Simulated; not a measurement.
MgCo3C:

```
Co Mg C
1.0
     3.76239    0.00000    0.00000
     0.00000    3.76239    0.00000
     0.00000    0.00000    3.76239
Co Mg C
3 1 1
Direct
  0.50000 0.50000 0.00000
  0.50000 0.00000 0.50000
  0.00000 0.50000 0.50000
  0.00000 0.00000 0.00000
  0.50000 0.50000 0.50000
```

The cell comes from a database or a generator and needn't be the stable form of this composition.

```yaml
Program: an electronic-structure code
Task: single point
Functional: PBE
Potentials_or_basis: built-in PAW
Cutoff: "420 eV (not typed: the program's choice for these potentials)"
k_mesh: 7 × 7 × 7
Occupations: fermi-dirac, width 0.05 eV
Spin: collinear spin, ferromagnetic start
Starting_moments: "[2.0, 2.0, 2.0, 0.0, 0.0] μB"
```

On this cell: pressure 1.4 GPa; largest force zero by symmetry; net moment 1.07 μB per cell; site moments Co +0.39; Mg -0.02; C -0.04 μB; band gap on the k mesh none (metal or under the smearing width).

The same run follows on a disturbed copy (atoms moved at random, drawn with an rms of 0.05 Å):

```
CELL_PARAMETERS angstrom
3.76239 0.00000 0.00000
0.00000 3.76239 0.00000
0.00000 0.00000 3.76239
ATOMIC_POSITIONS crystal
Co 0.48479 0.51177 0.01282
Co 0.49609 0.98984 0.48779
Co 0.99852 0.48792 0.51028
Mg 0.98929 0.98669 0.99926
C 0.50589 0.50777 0.49807
```

What does the disturbed cell give?

The energy (extrapolated to zero smearing) moves by +23.7 meV/atom; pressure 2.5 GPa; largest force 1.308 eV/Å; net moment 1.07 μB per cell; site moments Co +0.38, +0.37, +0.40; Mg -0.02; C -0.03 μB; band gap on the k mesh none (metal or under the smearing width).

Forces in eV/Å, atoms in the order of the input:
```
Co   0.236 -0.721 -1.065
Co  -0.154  1.155  0.557
Co   0.184  0.117 -0.233
Mg   0.049  0.361 -0.006
C   -0.314 -0.911  0.747
```

Stress tensor (GPa, compression positive):
```
 1.95 -0.25  0.09
-0.25  3.01  0.40
 0.09  0.40  2.55
```

Timing: of two timed runs behind this (PBE single point; inputs of 5 atoms), the shorter needed 7 s of wall time and the longer 2 min, on 2 threads of Arm Neoverse V2. Launch command: `dft run input.yaml --threads 2 --pin off --max-ram 5120MiB --backend cpu --events-out ev --progress --plain --runs-dir out`. The hosts were shared, so the times are rough. The program was a development build.
